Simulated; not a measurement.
ZrH: do energies and stresses tell the same story?

These are results of DFT PBEsol, scalar-relativistic, plane waves, PAW, not measurements.

Settings: cutoff 420 eV, Γ-centred mesh 14×14×8 on the computed 4-atom cell, Gaussian smearing of 0.10 eV; no spin polarisation.

Relaxed cell: P4_2/mmc, a = 3.190 Å, b = 3.190 Å, c = 4.991 Å, α = 90.00°, β = 90.00°, γ = 90.00°, 4 atoms in the primitive cell. Whether it is the stable form of this composition wasn't checked.

Energies at zero smearing and pressures from the stress tensor, at volumes with shape and atoms relaxed:
| V (Å³/atom) | E − E(first) (meV/atom) | P (GPa) |
| --- | --- | --- |
| 11.174 | 0.00 | 19.56 |
| 11.555 | -39.47 | 13.66 |
| 11.936 | -65.71 | 8.46 |
| 12.317 | -80.33 | 3.94 |
| 12.698 | -84.90 | 0.01 |
| 13.079 | -80.72 | -3.40 |
| 13.460 | -68.96 | -6.37 |
| 13.968 | -43.21 | -9.71 |

Q: Check P = −dE/dV between neighbouring volumes, and get the bulk modulus from the pressures alone.

A: With 1 eV/Å³ = 160.2 GPa:
| middle V (Å³/atom) | −ΔE/ΔV (GPa) | mean P (GPa) |
| --- | --- | --- |
| 11.365 | 16.601 | 16.609 |
| 11.746 | 11.033 | 11.060 |
| 12.127 | 6.153 | 6.202 |
| 12.508 | 1.919 | 1.976 |
| 12.889 | -1.757 | -1.696 |
| 13.270 | -4.947 | -4.885 |
| 13.714 | -8.123 | -8.040 |

The two differ by 0.08 GPa at most. The mean of two end pressures misses the average over a step by about ΔV² P″/12, up to 0.07 GPa here; with that taken off 0.06 GPa remains. The stress is the derivative of the free energy, not of the energy at zero smearing, and with free energies 0.00 GPa remains. Around V = 12.698 Å³/atom, the two neighbours give B = −V ΔP/ΔV = 12.698 × 7.34 / 0.762 = 122.4 GPa, against B0 = 122.1 GPa from the Birch–Murnaghan fit of the energies.

Wall-clock times with 4 atoms in the input, where recorded: PBEsol fixed-volume relaxation (7 runs), 24 to 27 s each; PBEsol cell relaxation, 38 s; PBEsol single point, 47 s. They ran on one thread of Arm Neoverse V2. Launch command of the longest: `dft run input.yaml --threads 1 --pin off --max-ram 2560MiB --backend cpu --events-out ev --progress --plain --runs-dir out`. The times give a sense of scale, and aren't a controlled comparison. The hosts were shared with other jobs. The program was a development build.
